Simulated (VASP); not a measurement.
Crystal: SnPd3 (Atokite).

```
Sn Pd
1.0
     3.96700    0.00000    0.00000
     0.00000    3.96700    0.00000
     0.00000    0.00000    3.96700
Sn Pd
1 3
Direct
  0.00000 0.00000 0.00000
  0.50000 0.50000 0.00000
  0.00000 0.50000 0.50000
  0.50000 0.00000 0.50000
```

* Program: VASP 6.6.1
* Task: relaxation of cell and atoms
* Functional: PBE
* Potentials or basis: VASP PAW PBE potentials, release 64 (Sn_d, Pd)
* Cutoff: 600 eV
* k mesh: 5 × 5 × 5
* Occupations: fermi-dirac, width 0.1 eV
* Spin: no spin polarisation

At the start: pressure 9.5 GPa; volume 15.61 Å³/atom.

**Question.** Where does the relaxation end?

**Answer.** Over 3 steps the energy falls by 24.2 meV/atom and the volume is 16.50 Å³/atom (+5.7 %); space group Pm-3m (No. 221, to 0.05 Å).

The path:
```
step  energy change (eV)  largest force (eV/Å)  pressure (GPa)  volume (Å³)
   1              0.0000                0.0000            9.50        62.43
   2              0.0691                0.0000           -9.37        71.17
   3             -0.0966                0.0000           -0.15        65.99
```

Final structure:
```
CELL_PARAMETERS angstrom
4.04095 0.00000 0.00000
0.00000 4.04095 0.00000
0.00000 0.00000 4.04095
ATOMIC_POSITIONS crystal
Sn 0.00000 0.00000 0.00000
Pd 0.50000 0.50000 0.00000
Pd 0.00000 0.50000 0.50000
Pd 0.50000 0.00000 0.50000
```

The PBE cell relaxation behind this (4 atoms in its input) took 49 s (wall time) on one MPI rank of Intel Xeon Platinum 8259CL (Skylake/Cascade Lake). Launch command: `mpirun -np 1 vasp_std > vasp.out`. The host was shared with other jobs, which can slow a run.
